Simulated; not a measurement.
# A point defect in Te$_{2}$Mo

Method: DFT PBE, scalar-relativistic, plane waves, PAW. Run with 420 eV cutoff, 2×2×2 k-mesh, Gaussian smearing of 0.01 eV, collinear spin.

Host crystal, relaxed:

```cif
data_structure
_symmetry_space_group_name_H-M 'P 1'
_symmetry_Int_Tables_number 1
_cell_length_a 3.5567
_cell_length_b 3.5567
_cell_length_c 15.3316
_cell_angle_alpha 90.000
_cell_angle_beta 90.000
_cell_angle_gamma 120.000
_cell_volume 167.96
loop_
_atom_site_label
_atom_site_type_symbol
_atom_site_fract_x
_atom_site_fract_y
_atom_site_fract_z
_atom_site_occupancy
Te1 Te 0.33333 0.66667 0.63207 1
Te2 Te 0.66667 0.33333 0.13207 1
Te3 Te 0.66667 0.33333 0.36793 1
Te4 Te 0.33333 0.66667 0.86793 1
Mo1 Mo 0.33333 0.66667 0.25000 1
Mo2 Mo 0.66667 0.33333 0.75000 1
```

Supercell of 24 atoms, rows in host cell vectors: -2 -2 0; 2 0 0; 0 0 1. Atoms relax at the host's cell from a start displaced at random by 0.06 Å near the defect, so other minima may exist. The cell is small, so energies carry finite-size errors of tenths of an eV. The host's Kohn–Sham gap is 0.97 eV. Atoms are taken from and returned to the elements' standard states. Charged cells are corrected for image charges with the computed static dielectric tensor (mean 15.4) and aligned with the host's potential at far atoms (alignment terms reach 0.23 eV; the program doubts the alignment in some charges, where it is up to 0.23 eV). No band-filling term is added, and the Fermi level counts from the host's valence band top.

Spin-orbit coupling is left out, which matters for the bands and energies of heavy elements. Starting moments were lost in some runs.

The defect is an interstitial at (0.000, 0.000, 0.000) of the host cell.

```json
{"charge": "+1", "E_f at the valence band top (eV)": "0.56", "over the neutral state (eV)": "-0.88", "moment (μB)": "0.00", "largest move (Å)": "0.12", "atoms near the site": "6 Te at 2.79 Å"}
{"charge": "0", "E_f at the valence band top (eV)": "1.44", "over the neutral state (eV)": "0.00", "moment (μB)": "0.00", "largest move (Å)": "0.10", "atoms near the site": "2 Te at 2.79 Å, 1 Te at 2.82 Å, 3 Te at 2.83 Å"}
```

Among the charges computed the stable one is +1 at the valence band top, changing to 0 at 0.88 eV. In charge 0 the cell has partly filled bands: a level of the defect may be part filled, the carrier may sit in the host's bands, or levels may cross between the k points, so transitions that involve it are doubtful. Without the alignment that the program doubts, the level (+1/0) would lie at 1.11 eV, outside the gap, so these runs don't decide whether the defect changes charge there. Other sites of the defect weren't tried.

Which element is it? Judge by the nearest distance in charge 0 and covalent radii.
A. Cu
B. Ge
C. Zr
D. Na
E. F

A. The nearest neighbour is Te at 2.79 Å, and the summed covalent radii with Te are 2.70 Å for Cu, 1.95 Å for F, 2.58 Å for Ge, 3.04 Å for Na, 3.13 Å for Zr, so Cu fits best. Bonds can miss such sums by a tenth of an ångström or more.

Cost: 6 of the runs behind this took 3.3 s to 3.1 min of wall time each (median 10 s), on 1 to 4 threads of Intel Xeon 6975P-C (Granite Rapids) or Intel Xeon Platinum 8259CL (Skylake/Cascade Lake), where recorded. Of these: PBE single point (24 atoms), 11 s on 4 threads; PBE relaxation (2 runs, 25 atoms), 2.3 to 3.1 min each on 4 threads. Launch command of the longest: `dft run input.yaml --threads 4 --pin off --max-ram 10240MiB --backend cpu --events-out ev --progress --plain --runs-dir out`. The times give a sense of scale, and aren't a controlled comparison. Some machines were shared, and the program was a development build.
